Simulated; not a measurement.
AlP: input, output and frames of a trajectory

Computed with DFT PBE, scalar-relativistic, plane waves, PAW. Settings: plane waves to 420 eV, k-mesh 2×2×2 (shifted by 0.5, 0.5, 0.5 steps), Fermi–Dirac smearing 0.22 eV. The mesh is coarse. No spin polarisation.

16 atoms, starting at 1.10 times the perfect crystal's volume (space group F-43m, the cell as given, not relaxed at this level); Langevin thermostat and barostat at 2600 K (friction 0.05 fs⁻¹), target pressure 0 GPa; 30 steps of 12 fs. The run is short and not equilibrated. The steps keep the starting cell's plane waves. The time step is too long for these atoms, so the motion is inaccurate.

The calculation finished and met its thresholds.

Command:
```bash
dft run input.yaml --threads 4 --pin off --max-ram 5120MiB --backend cpu --events-out ev --progress --plain --runs-dir out
```

Input:
```yaml
crystal:
  lattice:
    - [5.6269589094, 0.0, 5.6269589094]
    - [5.6269589094, 5.6269589094, 0.0]
    - [0.0, 5.6269589094, 5.6269589094]
  atoms:
    - { symbol: Al, position: [0.0, 0.0, 0.0] }
    - { symbol: Al, position: [0.0, 0.5, 0.0] }
    - { symbol: Al, position: [0.5, 0.0, 0.0] }
    - { symbol: Al, position: [0.5, 0.5, 0.0] }
    - { symbol: Al, position: [0.0, 0.0, 0.5] }
    - { symbol: Al, position: [0.0, 0.5, 0.5] }
    - { symbol: Al, position: [0.5, 0.0, 0.5] }
    - { symbol: Al, position: [0.5, 0.5, 0.5] }
    - { symbol: P, position: [0.375, 0.375, 0.375] }
    - { symbol: P, position: [0.375, 0.875, 0.375] }
    - { symbol: P, position: [0.875, 0.375, 0.375] }
    - { symbol: P, position: [0.875, 0.875, 0.375] }
    - { symbol: P, position: [0.375, 0.375, 0.875] }
    - { symbol: P, position: [0.375, 0.875, 0.875] }
    - { symbol: P, position: [0.875, 0.375, 0.875] }
    - { symbol: P, position: [0.875, 0.875, 0.875] }
basis:
  ecutwfc: 420
kpoints:
  mp_grid: { grid: [2, 2, 2], shift: [0.5, 0.5, 0.5] }
hamiltonian:
  xc: pbe
scf:
  occupations: { method: fermi_dirac, width: 0.2241 }
  lower_state_search: "off"
  convergence: { dr2_threshold: 1.0e-07 }
output:
  forces: true
  stress: true
md:
  timestep: 12.0
  n_steps: 30
  ensemble: npt_langevin
  temperature: 2600.0
  initial_velocities: maxwell_boltzmann
  seed: 76297
  friction: 0.05
  pressure: 0.0
```

Output (its end):
```
...
Fermi energy:    5.357067 eV
--- Per-component energies (eV) ---
  E_band       = 7.564974
  E_kinetic    = 731.297970
  E_local      = -723.165710  (includes V_loc(G=0)·N_el)
  E_nonlocal   = 355.031373
  E_hartree    = 220.743572
  E_xc         = -802.289103
  E_vxc        = -707.445025  (∫ρ·V_xc dr)
  E_paw        = -8293.650093  (= ΣΔE_a)
  E_vpaw       = -89.640833  (= ΣTr[D̂ρ^β])
  E_aug_tail   = 0.000007  (compensation charges beyond the density's cutoff)
  E_ewald      = -1835.856700
  E_smearing   = -0.257266  (= −TS)
  E_closure    = 0.000000  (closes the sum)
  Σ components = -10348.145950   (vs F -10348.145950, Δ=0.00e0)
--- Forces (eV/Å), atoms counted from 1 ---
  atom   1  Al     0.58381490     0.97208732    -0.07739203
  atom   2  Al     1.91893212    -1.15830299    -1.78321605
  atom   3  Al    -2.11371842     1.45128690    -1.57404716
  atom   4  Al    -1.05171565    -0.48200782    -0.04384463
  atom   5  Al     0.13954052     0.94746862     1.71854319
  atom   6  Al     0.34210128    -1.80376034     1.78164456
  atom   7  Al    -2.80585829    -1.35542994     1.42346971
  atom   8  Al    -1.98399080    -0.21936664    -0.48594635
  atom   9  P      2.92774447     2.54260320    -2.39801118
  atom  10  P      2.02212450     1.34648607    -0.05107522
  atom  11  P     -2.02760981     0.81494669     1.41634720
  atom  12  P      0.50624311     1.03766491    -2.04622154
  atom  13  P      1.62679317     0.13369561     1.13498437
  atom  14  P     -0.05144676    -1.59161493    -0.44812167
  atom  15  P     -1.43198086     0.15451417     1.21952126
  atom  16  P      1.39903606    -2.79026778     0.21336393
  max |Σ_I F_I| component: 9.53e-6 eV/Å
--- Stress (GPa, compression-positive) ---
       -1.391799      -0.359959      -2.432534
       -0.359948      -2.117070      -1.179510
       -2.432541      -1.179509      -0.337933
  P = ⅓ Tr σ = -1.2823 GPa (-12.823 kbar)
--- MD trajectory: 30 steps, t = 0.0 → 360.0 fs ---
  final state: T = 2324.0 K   F+E_penalty+E_count = -10348.14583254 eV   E_kin = 4.806312 eV
  conserved energy: peak-to-peak 8.120e-1 eV (5.075e-2 eV/atom) over 360.0 fs
  cell: V = 351.4255 Å³ at the end; means of 31 rows, the approach among them: V = 355.2514 Å³, P_inst = -0.9866 GPa
  mean static stress (GPa): xx -2.6666  yy -2.6961  zz -1.9371  yz -1.0871  xz -0.3640  xy -0.1800
  the result is of one more SCF, on plane waves selected at the last cell: its energy does not rank with the rows'
```

Frames along the run (Å, eV/Å; dE is the potential energy from the first frame):

```xyz
16
Lattice="5.627 0.000 5.627 5.627 5.627 0.000 0.000 5.627 5.627" Properties=species:S:1:pos:R:3:forces:R:3 pbc="T T T" time_fs=0.00 dE_eV=0.0000 T_K=2438
Al    0.000    0.000    0.000    0.005    0.005    0.005
Al    2.813    2.813    0.000    0.005    0.005    0.005
Al    2.813    0.000    2.813    0.005    0.005    0.005
Al    5.627    2.813    2.813    0.005    0.005    0.005
Al    0.000    2.813    2.813    0.005    0.005    0.005
Al    2.813    5.627    2.813    0.005    0.005    0.005
Al    2.813    2.813    5.627    0.005    0.005    0.005
Al    5.627    5.627    5.627    0.005    0.005    0.005
P     4.220    4.220    4.220   -0.005   -0.005   -0.005
P     7.034    7.034    4.220   -0.005   -0.005   -0.005
P     7.034    4.220    7.034   -0.005   -0.005   -0.005
P     9.847    7.034    7.034   -0.005   -0.005   -0.005
P     4.220    7.034    7.034   -0.005   -0.005   -0.005
P     7.034    9.847    7.034   -0.005   -0.005   -0.005
P     7.034    7.034    9.847   -0.005   -0.005   -0.005
P     9.847    9.847    9.847   -0.005   -0.005   -0.005
16
Lattice="5.625 0.000 5.625 5.625 5.625 0.000 0.000 5.625 5.625" Properties=species:S:1:pos:R:3:forces:R:3 pbc="T T T" time_fs=24.00 dE_eV=3.0089 T_K=1610
Al    0.005    0.114   -0.242   -1.630   -2.095    2.531
Al    3.100    2.753    0.256   -1.359    0.691   -1.597
Al    2.799    0.084    2.986   -0.036   -1.404   -1.377
Al    5.616    2.742    2.781   -0.174    0.242   -0.646
Al    0.054    2.988    2.525   -0.530   -0.876    1.908
Al    2.794    5.624    2.872   -0.243    1.476    0.785
Al    2.793    2.831    5.706    0.098   -0.569   -0.440
Al    5.573    5.396    5.544    1.369    1.199   -0.206
P     4.154    4.290    4.064    0.806   -2.140    1.376
P     7.070    7.146    4.024   -1.103    0.454    1.704
P     7.321    4.270    7.134   -1.708   -0.779   -2.310
P     9.803    6.981    7.284    0.926    1.086   -2.655
P     4.224    6.795    6.965    0.990   -0.382    1.248
P     6.989    9.785    7.006   -0.146    1.057    0.132
P     6.939    6.964    9.786    1.631    1.786   -0.205
P     9.739    9.790    9.850    1.108    0.252   -0.248
16
Lattice="5.625 0.000 5.625 5.625 5.625 0.000 0.000 5.625 5.625" Properties=species:S:1:pos:R:3:forces:R:3 pbc="T T T" time_fs=60.00 dE_eV=4.1051 T_K=2779
Al   -0.346    0.022   -0.215    3.040   -1.747   -2.306
Al    3.293    2.763    0.121   -2.196   -0.635    0.864
Al    2.674   -0.120    2.899   -1.334    0.259   -0.147
Al    5.497    2.505    2.688    1.666    2.102    1.179
Al   -0.028    2.871    2.652    1.514   -0.720   -0.209
Al    2.725    5.810    2.932    1.409   -0.554    0.289
Al    2.851    2.871    5.696    0.468    0.613    0.031
Al    5.818    5.597    5.687    0.315   -0.409   -0.486
P     4.547    4.011    4.382   -1.236    0.967   -0.771
P     7.032    7.272    4.317   -0.213   -1.534   -0.728
P     7.220    4.299    7.188    0.335   -0.677   -0.989
P    10.117    6.927    6.835   -3.666    2.827    3.747
P     4.264    6.628    7.180   -0.461    0.547   -1.204
P     6.852   10.085    6.747    0.733   -1.886    1.478
P     7.023    7.130   10.004    0.352   -0.003   -0.654
P     9.834    9.663    9.695   -0.725    0.847   -0.095
16
Lattice="5.627 0.000 5.627 5.627 5.627 0.000 0.000 5.627 5.627" Properties=species:S:1:pos:R:3:forces:R:3 pbc="T T T" time_fs=84.00 dE_eV=4.2859 T_K=3572
Al   -0.013   -0.072   -0.079   -0.388   -0.103    0.081
Al    3.178    2.779   -0.128   -2.669   -1.144    1.726
Al    2.639    0.094    2.759    0.177   -0.757    2.587
Al    5.678    2.435    2.701    0.253    2.494    0.662
Al    0.090    2.542    2.651   -0.075    1.302    0.519
Al    2.885    5.547    2.784   -0.028   -0.106    0.628
Al    2.919    3.140    5.492    0.094   -2.064    0.405
Al    5.748    5.912    5.783    0.327   -2.948   -0.816
P     4.483    4.208    4.366    0.760    1.005   -2.283
P     7.100    7.043    4.396    0.680    1.393   -1.565
P     6.999    4.301    7.045    1.219   -1.336   -0.208
P     9.743    7.066    6.980    0.450   -0.844   -0.662
P     4.263    6.659    7.205   -0.681    2.841   -1.053
P     7.351    9.978    6.938   -3.483   -0.966   -0.231
P     6.978    6.944    9.786    1.766   -0.379    0.874
P     9.797    9.647    9.645    1.596    1.613   -0.664
16
Lattice="5.626 0.000 5.626 5.626 5.626 0.000 0.000 5.626 5.626" Properties=species:S:1:pos:R:3:forces:R:3 pbc="T T T" time_fs=108.00 dE_eV=4.5657 T_K=2285
Al    0.333   -0.006    0.180   -2.284   -0.889    0.647
Al    3.006    2.566   -0.176   -1.954    1.563   -0.852
Al    2.641    0.105    2.938    1.143   -0.247   -1.472
Al    5.765    2.785    2.680   -1.687   -1.279    1.100
Al   -0.132    2.603    2.990    0.418    1.188   -0.765
Al    2.947    5.610    2.684   -2.253   -0.669   -0.451
Al    3.096    3.192    5.517   -0.982   -1.639    0.769
Al    5.771    5.578    5.542    0.739    0.269    2.364
P     4.307    4.563    4.201    0.801   -1.632   -1.680
P     7.261    6.999    4.442   -1.487    2.303    0.130
P     7.175    3.988    6.863   -0.654    0.309    0.997
P     9.579    7.166    7.029    2.729   -0.174   -0.564
P     4.051    6.966    6.959    2.376   -0.786    1.274
P     7.316    9.661    7.253   -0.614    1.624   -1.616
P     6.985    6.774    9.818    0.973    1.404   -1.190
P     9.580    9.925    9.741    2.735   -1.346    1.310
16
Lattice="5.633 0.000 5.633 5.633 5.633 0.000 0.000 5.633 5.633" Properties=species:S:1:pos:R:3:forces:R:3 pbc="T T T" time_fs=144.00 dE_eV=4.9481 T_K=2361
Al    0.174    0.223    0.553    0.600   -1.643   -1.619
Al    2.804    2.719   -0.307   -0.467   -1.206    1.832
Al    2.812    0.119    3.007   -0.693   -0.896    1.005
Al    5.630    3.159    2.787   -0.187   -2.360   -0.615
Al   -0.041    2.828    2.914   -0.459   -0.281    1.042
Al    2.495    5.796    2.696    1.210   -0.638   -0.315
Al    3.109    3.193    5.403    0.821   -0.641    0.904
Al    6.024    5.426    5.481    0.493    0.873    2.557
P     4.463    4.674    4.107   -1.694   -0.581   -0.843
P     7.081    7.393    4.731   -0.556   -1.191   -2.060
P     7.145    3.912    7.215    0.244    1.238   -1.737
P     9.796    7.128    7.122   -0.299    0.761   -0.105
P     3.940    6.994    7.215    2.086    1.719   -1.713
P     7.388    9.699    7.101   -1.413    2.063    0.724
P     6.844    6.909    9.825   -0.705    1.432    0.818
P     9.787    9.810    9.919    1.018    1.348    0.124
16
Lattice="5.627 0.000 5.627 5.627 5.627 0.000 0.000 5.627 5.627" Properties=species:S:1:pos:R:3:forces:R:3 pbc="T T T" time_fs=168.00 dE_eV=5.8123 T_K=1837
Al    0.238    0.012    0.319   -1.678   -0.373    0.123
Al    2.493    2.927   -0.281    1.043   -1.439    0.382
Al    2.809   -0.032    3.005    0.701    2.972    0.581
Al    5.514    3.192    2.487   -0.547   -1.127    1.154
Al   -0.016    2.680    2.951   -0.480    1.243   -0.547
Al    2.634    6.060    2.591   -0.954   -2.173    1.527
Al    2.987    3.405    5.519    1.115   -1.749   -1.411
Al    6.013    5.460    5.529   -0.754    0.586    1.000
P     4.340    4.772    3.921    0.105   -0.930    0.936
P     6.948    7.383    4.517    1.704   -1.116    0.193
P     7.327    4.033    7.240   -1.618    0.949   -0.633
P     9.688    7.267    7.160    2.420    1.122   -2.810
P     4.004    7.292    7.221    0.005   -0.922   -1.136
P     7.424    9.838    7.208   -2.376    0.553   -0.180
P     6.757    6.760    9.834    0.374    2.477   -0.571
P     9.779    9.819    9.803    0.939   -0.074    1.393
16
Lattice="5.624 0.000 5.624 5.624 5.624 0.000 0.000 5.624 5.624" Properties=species:S:1:pos:R:3:forces:R:3 pbc="T T T" time_fs=192.00 dE_eV=8.0040 T_K=2480
Al    0.306   -0.319    0.157   -3.480    2.701   -3.291
Al    2.350    2.873   -0.214    2.726   -1.991   -1.706
Al    2.870    0.151    3.402   -1.775    3.717   -2.464
Al    5.446    3.235    2.179    2.325    1.543    2.414
Al   -0.149    2.589    2.672    0.611    2.203    1.016
Al    2.776    5.817    2.636    0.548    0.616    0.594
Al    2.849    3.298    5.521    1.401   -0.780   -1.002
Al    6.226    5.318    5.531   -1.679    1.937   -0.899
P     4.583    4.827    3.806   -0.222   -1.599    1.475
P     6.834    7.476    4.375    1.581   -1.421    0.897
P     7.338    4.079    7.075   -2.104    0.630    2.082
P     9.820    7.159    6.890   -0.988   -0.875   -2.140
P     4.057    7.476    7.139   -2.369   -3.288   -1.399
P     7.378   10.194    7.081    1.526   -1.361    2.809
P     6.907    6.798    9.764   -0.595    0.885   -0.205
P     9.717    9.880    9.770    2.494   -2.916    1.819
16
Lattice="5.626 0.000 5.626 5.626 5.626 0.000 0.000 5.626 5.626" Properties=species:S:1:pos:R:3:forces:R:3 pbc="T T T" time_fs=216.00 dE_eV=7.5077 T_K=2670
Al    0.165   -0.258   -0.171    0.176   -0.060    1.316
Al    2.625    2.604   -0.271   -0.168   -0.290    1.675
Al    3.002    0.443    3.358   -0.102    0.623   -1.684
Al    5.507    3.631    2.226    0.842   -3.237   -1.562
Al   -0.315    2.642    2.702    0.240    1.003   -0.128
Al    2.833    5.873    2.500   -0.582   -0.292    1.806
Al    2.822    2.910    5.575    0.219    1.757    0.061
Al    6.353    5.213    5.363   -0.864    1.774   -0.308
P     4.786    4.893    3.731   -2.617    0.977    2.570
P     6.773    7.520    4.435    0.675   -1.799   -0.379
P     7.203    4.152    7.134   -0.932   -1.358    0.131
P     9.761    6.919    6.556    1.121    0.733    0.584
P     4.164    7.459    6.971    0.385   -0.988    1.040
P     7.459   10.234    7.061    0.247   -0.413   -0.211
P     6.839    6.830    9.814    1.070    1.471   -2.569
P     9.684    9.804   10.134    0.289    0.100   -2.344
16
Lattice="5.613 0.000 5.613 5.613 5.613 0.000 0.000 5.613 5.613" Properties=species:S:1:pos:R:3:forces:R:3 pbc="T T T" time_fs=252.00 dE_eV=7.6449 T_K=2318
Al    0.172   -0.355   -0.330   -1.635    0.143    0.838
Al    2.689    2.137   -0.173   -0.399    0.976    0.024
Al    3.090    0.472    3.057   -0.249    1.194   -1.455
Al    5.653    3.577    2.114   -2.092   -2.296    1.255
Al   -0.331    2.688    2.693    0.526    0.545    0.285
Al    2.879    5.676    2.403   -1.088    0.934   -0.887
Al    2.797    3.162    5.388    0.550   -0.433   -0.009
Al    6.159    4.927    5.257   -1.193    3.515   -3.723
P     4.280    4.741    3.904    0.473   -2.106    0.572
P     6.837    7.226    4.305    0.529    0.083   -0.565
P     6.804    4.134    7.001    1.960   -2.906    4.109
P     9.935    7.077    6.530   -0.982   -0.063    0.492
P     4.583    7.108    6.687   -0.473    0.050    1.304
P     7.377   10.319    7.019    1.075    0.005   -0.960
P     6.805    6.633    9.504    1.195    1.842   -1.228
P     9.036   10.073   10.217    1.802   -1.481   -0.050
16
Lattice="5.610 0.000 5.610 5.610 5.610 0.000 0.000 5.610 5.610" Properties=species:S:1:pos:R:3:forces:R:3 pbc="T T T" time_fs=276.00 dE_eV=8.3639 T_K=1829
Al    0.067   -0.468   -0.503   -1.084   -0.253    1.200
Al    2.679    2.178   -0.172    0.196    0.356    0.379
Al    3.072    0.403    2.945   -0.240    1.813   -3.025
Al    5.433    3.566    2.289    1.076   -2.228   -0.879
Al   -0.429    2.536    2.708   -0.676    1.831   -0.469
Al    2.709    5.550    2.224    1.427    2.295    1.448
Al    2.836    2.845    5.413   -0.560    0.752   -0.153
Al    6.054    5.126    5.231   -0.032    0.999    0.472
P     4.164    4.420    3.924   -0.761   -0.303    0.769
P     6.741    7.182    3.924    2.371   -1.124    2.036
P     6.850    4.044    7.316   -1.188   -2.099   -2.359
P    10.036    6.991    6.483   -1.810   -0.590    0.369
P     4.772    6.857    6.558   -1.938    1.383    1.379
P     7.215   10.429    6.943   -0.119   -1.964   -0.706
P     6.740    6.671    9.569    1.700    2.045   -1.940
P     8.954   10.166   10.105    1.638   -2.913    1.481
16
Lattice="5.613 0.000 5.613 5.613 5.613 0.000 0.000 5.613 5.613" Properties=species:S:1:pos:R:3:forces:R:3 pbc="T T T" time_fs=300.00 dE_eV=8.4008 T_K=2296
Al   -0.010   -0.591   -0.602    0.871    1.116    0.444
Al    2.650    2.381   -0.395    1.008    0.668    1.614
Al    3.272    0.696    2.770   -1.910   -1.051    1.062
Al    5.293    3.390    2.119    1.166   -0.924    0.265
Al   -0.300    2.565    2.613   -0.221    0.376    0.033
Al    2.939    5.799    2.185   -3.056   -1.455    4.106
Al    2.675    2.682    5.538   -0.327    2.104   -0.541
Al    6.091    5.293    5.448   -0.967   -0.296   -0.209
P     4.007    4.432    3.777    1.066   -0.889    1.308
P     6.926    7.083    4.001    0.153   -0.225    0.324
P     6.968    4.110    7.497   -0.386   -0.413   -2.262
P     9.794    6.783    6.477    2.733    2.417   -1.814
P     4.426    6.776    6.594    0.743    2.156   -1.311
P     7.255   10.362    6.775   -0.870   -2.267   -0.181
P     6.837    6.874    9.626   -1.037   -0.319   -2.294
P     9.022   10.134    9.988    1.036   -0.999   -0.545
16
Lattice="5.612 0.000 5.612 5.612 5.612 0.000 0.000 5.612 5.612" Properties=species:S:1:pos:R:3:forces:R:3 pbc="T T T" time_fs=336.00 dE_eV=7.2867 T_K=3203
Al    0.002   -0.262   -0.318   -2.856    1.261   -2.020
Al    2.615    2.734   -0.414   -1.286   -0.918    1.587
Al    3.155    0.655    3.039    0.844   -0.577   -2.127
Al    5.910    3.086    2.442   -2.344    1.528   -1.724
Al   -0.032    2.403    2.299    0.236    0.844    1.659
Al    2.872    5.795    2.785    0.596   -1.330    0.192
Al    2.610    2.951    5.408    0.506   -0.021    0.251
Al    6.111    5.555    5.850   -1.559   -0.365   -0.667
P     4.270    3.911    4.091    0.834    2.121   -0.430
P     6.996    7.056    4.012   -2.360    0.399    1.821
P     7.208    3.891    7.422    0.052    1.576   -1.953
P     9.805    6.864    6.635   -1.663   -0.125   -0.273
P     4.001    7.134    6.605    2.628   -0.685    0.869
P     7.123   10.362    6.635    2.209   -2.268    2.471
P     6.739    7.162    9.354    1.327   -2.256    1.609
P     9.190   10.042    9.902    2.837    0.817   -1.266
16
Lattice="5.601 0.000 5.601 5.601 5.601 0.000 0.000 5.601 5.601" Properties=species:S:1:pos:R:3:forces:R:3 pbc="T T T" time_fs=360.00 dE_eV=7.0668 T_K=2324
Al   -0.093   -0.160   -0.127    0.584    0.972   -0.077
Al    2.385    2.972   -0.300    1.919   -1.158   -1.783
Al    3.244    0.533    2.888   -2.114    1.451   -1.574
Al    5.771    3.194    2.559   -1.052   -0.482   -0.044
Al    0.040    2.567    2.263    0.140    0.947    1.719
Al    2.832    5.854    2.616    0.342   -1.804    1.782
Al    2.667    2.927    5.374   -2.806   -1.355    1.423
Al    6.002    5.654    5.911   -1.984   -0.219   -0.486
P     4.424    3.817    4.627    2.928    2.543   -2.398
P     6.623    6.789    3.975    2.022    1.346   -0.051
P     7.419    4.062    7.092   -2.028    0.815    1.416
P     9.686    6.906    6.810    0.506    1.038   -2.046
P     4.083    7.229    6.573    1.627    0.134    1.135
P     7.181   10.368    6.972   -0.051   -1.592   -0.448
P     6.962    7.073    9.380   -1.432    0.155    1.220
P     9.484   10.126    9.755    1.399   -2.790    0.213
```

Wall-clock times with 16 atoms in the input: PBE single point, 3.2 s; PBE dynamics run, 1.7 min. They ran on 4 threads (processor not recorded). Each time covers all that its run computed. The program was a development build.
